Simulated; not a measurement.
Runs of the program on LiO. It takes space group Pm-3m (No. 221, cubic). The conventional cell has a = 2.538 Å, b = 2.538 Å, c = 2.538 Å, α = 90.00°, β = 90.00°, γ = 90.00°. Around O (site symmetry m-3m) lie 8 Li at 2.20 Å. Li (site symmetry m-3m) is surrounded by 8 O at 2.20 Å. The cell comes from a database or a generator and needn't be the stable form of this composition.

```tsv
task	level	potentials or basis	cell	k mesh	cutoff (eV)	share of exact exchange	screening of exact exchange	basis error allowed	mesh quality	gap on the mesh (eV)	pressure (GPa)
relaxation of cell and atoms	PBE	all-electron LAPW, scalar-relativistic	relaxed to 2 GPa	10 × 10 × 10	-	-	-	0.001 eV/atom	not flagged	-	2.0
single point	HSE(alpha, omega)	all-electron PAW datasets made for the crystal	as given	5 × 5 × 5	340	0.15	0.2 1/A	-	coarse	none	(a)
relaxation of cell and atoms	PBE	all-electron LAPW, scalar-relativistic	relaxed to 30 GPa	10 × 10 × 10	-	-	-	0.001 eV/atom	not flagged	-	30.0
relaxation of cell and atoms	revPBE+D4	all-electron LAPW, scalar-relativistic	relaxed	10 × 10 × 10	-	-	-	0.001 eV/atom	not flagged	-	0.0
single point	HSE(alpha, omega)	all-electron PAW datasets made for the crystal	as given	5 × 5 × 5	340	0.05	0.2 1/A	-	coarse	none	-6.7
```

Alike in all rows: no spin polarisation; smearing fermi-dirac 0.05 eV.

Problem. Fill in the values left out.

Solution. (a) -8.5.

Caveats: some runs use coarse meshes; the k mesh is thin for a metal, which can move the energy by tens of meV per atom (some runs); an odd number of electrons without spin polarisation forces a metal (some runs); a magnetic or distorted state may lie lower (some runs).

A gap of «none» marks a metal or a gap under the smearing width.

Wall-clock times with 2 atoms in the input: PBE cell relaxation (2 runs), 9.3 to 12 s each; HSE(alpha single point (2 runs), 12 s each; revPBE+D4 cell relaxation, 13 s. They ran on one thread of Arm Neoverse V1. Launch command: `dft run input.yaml --threads 1 --pin off --max-ram 3072MiB --backend cpu --events-out ev --progress --plain --runs-dir out`. The times give a sense of scale, and aren't a controlled comparison. The hosts were shared, and the program was a development build.
